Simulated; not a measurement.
All numbers below come from an electronic-structure code, DFT PBE, scalar-relativistic, plane waves, PAW. Settings: cutoff 420 eV, Γ-centred meshes spaced at most about 0.3 Å⁻¹ (2π included), Gaussian smearing. No spin polarisation.

These are static total energies at zero pressure.

Two relaxed structures of InGa2N3:

A.

```yaml
crystal:
  lattice:
    - [3.12285, 0.00000, 0.00000]
    - [-1.56143, 2.70447, 0.00000]
    - [0.00000, 0.00000, 7.68570]
  atoms:
    - { symbol: In, position: [0.00000, 0.00000, 0.00000] }
    - { symbol: Ga, position: [0.66667, 0.33333, 0.34119] }
    - { symbol: Ga, position: [0.33333, 0.66667, 0.65882] }
    - { symbol: N, position: [0.33333, 0.66667, 0.18717] }
    - { symbol: N, position: [0.00000, 0.00000, 0.50000] }
    - { symbol: N, position: [0.66667, 0.33333, 0.81283] }
```

B.

```yaml
crystal:
  lattice:
    - [-1.57735, 1.57735, 6.62372]
    - [1.57735, -1.57735, 6.62372]
    - [1.57735, 1.57735, -6.62372]
  atoms:
    - { symbol: In, position: [0.00000, 0.00000, 0.00000] }
    - { symbol: Ga, position: [0.67232, 0.67232, 0.00000] }
    - { symbol: Ga, position: [0.32768, 0.32768, 0.00000] }
    - { symbol: N, position: [0.82595, 0.82595, 0.00000] }
    - { symbol: N, position: [0.50000, 0.50000, 0.00000] }
    - { symbol: N, position: [0.17405, 0.17405, 0.00000] }
```

Question: Which would you expect to be lower, and how large is the difference?

Answer: A is lower, by 22 meV/atom. A has In and Ga ordered on rock salt sites, space group P-3m1 (No. 164), 10.8 Å³/atom and a gap of 0.33 eV on its mesh; B has In and Ga ordered on rock salt sites, space group I4/mmm (No. 139), 11.0 Å³/atom and a gap of 0.19 eV. Counting N atoms around Ga and In (those within 1.25 times the shortest such distance or 1.15 times the sum of covalent radii; a plus sign parts nearer from farther groups), A has In 6, Ga 6 and B has In 6, Ga 1+5. Even the lower one lies +0.19 eV/atom against the reference forms of the elements (uncorrected), so neither is stable at this level. In A, In is surrounded by 6 N at 2.31 Å; Ga is surrounded by 6 N at 2.16–2.18 Å; N on a site of symmetry 3m has 3 Ga at 2.16 Å and 3 In at 2.31 Å; 1 more site not described. In B, In is surrounded by 6 N at 2.23–2.31 Å; around Ga lie 1 N at 2.04 Å and 5 N at 2.23–2.28 Å; N on a site of symmetry 4mm has 1 Ga at 2.04 Å, 4 Ga at 2.23 Å and 1 In at 2.31 Å; 1 more site not described. Both come from invented guesses. The lowest form computed isn't among them: it has In and Ga ordered on wurtzite sites, space group Cmc2_1 (No. 36), 13.0 Å³/atom, is reached from a Materials Project cell and lies 0.43 eV/atom below the best shown.

Kohn–Sham gaps at this level usually fall short of measured ones. Cells relaxed within their symmetry can be saddle points. Some types were kept out of the candidates beforehand, so the set may lack a known form.
